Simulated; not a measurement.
**MgW (Cmmm)**

These are results of an electronic-structure code, DFT PBE, scalar-relativistic, plane waves, PAW, not measurements.

Cutoff 420 eV; k points 10×14×10 on the computed 4-atom cell (Γ-centred); Gaussian smearing, width 0.10 eV; no spin polarisation.

The structure is relaxed at this level of theory with its symmetry kept. Whether it is the stable form of this composition wasn't checked.

```yaml
crystal:
  lattice:
    - [4.74384, 0.00000, 0.01447]
    - [0.00000, 3.36642, 0.00000]
    - [-0.01304, 0.00000, 4.28464]
  atoms:
    - { symbol: Mg, position: [0.50000, 0.25000, 0.75000] }
    - { symbol: Mg, position: [0.50000, 0.75000, 0.25000] }
    - { symbol: W, position: [0.00000, 0.75000, 0.75000] }
    - { symbol: W, position: [0.00000, 0.25000, 0.25000] }
```

(1) Formation energy from the elements' standard states (uncorrected)?

(2) Density of states at the Fermi level?

(3) Löwdin character within 0.5 eV of the Fermi level?

(4) Bulk modulus?

(5) Its pressure derivative?

(6) Bader charges (e)?

Spin-orbit coupling is left out, which matters for the bands of heavy elements.

Results:

(1) +0.458 eV/atom.

(2) 2.25 states/eV per cell.

(3) W 5d 79 %, unprojected 12 %.

(4) 139 GPa.

(5) 4.0.

(6) Mg (2 in the cell) 1.45, W (2 in the cell) -1.45.

Run times: 8 of the runs behind this took 3.5 s to 10 min of wall time each (median 2.6 min), on one thread of Arm Neoverse V1 or Intel Xeon at 2.5 GHz (Skylake/Cascade Lake), where recorded. Among them: PBE fixed-volume relaxation (4 runs), 2.2 to 3.3 min each; PBE cell relaxation, 10 min. Each time covers all that its run computed. Some hosts were shared with other jobs. The program was a development build.
